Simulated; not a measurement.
ScAl: how the free axis answers a strain

ScAl, Pm-3m, a = 3.369 Å. The structure is a Materials Project entry; whether it is the stable form wasn't checked. The program: r2SCAN, PAW, 500 eV, Γ-centred 16×16×16 mesh on 2 atoms, Gaussian smearing 0.10 eV; no spin polarisation. Series: uniaxial strain along c, with a, b and atoms relaxed; x is the strain in per cent. y is the change of a in per cent of 3.369 Å.

| x (%) | y (%) |
| --- | --- |
| -6.0 | 2.62 |
| -4.0 | 1.74 |
| -2.0 | 0.87 |
| 0.0 | 0.00 |
| 2.0 | -0.79 |
| 4.0 | ? |
| 6.0 | -2.48 |

Fit y = c1 x + c2 x² to the other rows, say what c1 measures, and predict the missing y.

Least squares on the rows shown. y = −0.4244 x + 0.002096 x². So −c1 = 0.424 is Poisson's ratio for this pair of axes. At x = 4.0 the fit asked for gives -1.66 %. The run gave -1.65 %, so the fit is 0.01 % too low, within the rms miss on the fitted rows (0.02 %).

Timing: 7 of the runs behind this (inputs of 2 atoms) took 20 s to 4.3 min of wall time each (median 3.1 min), on one thread of Intel Xeon at 2.5 GHz (Skylake/Cascade Lake). The hosts were shared, so the times are rough. The program was a development build.
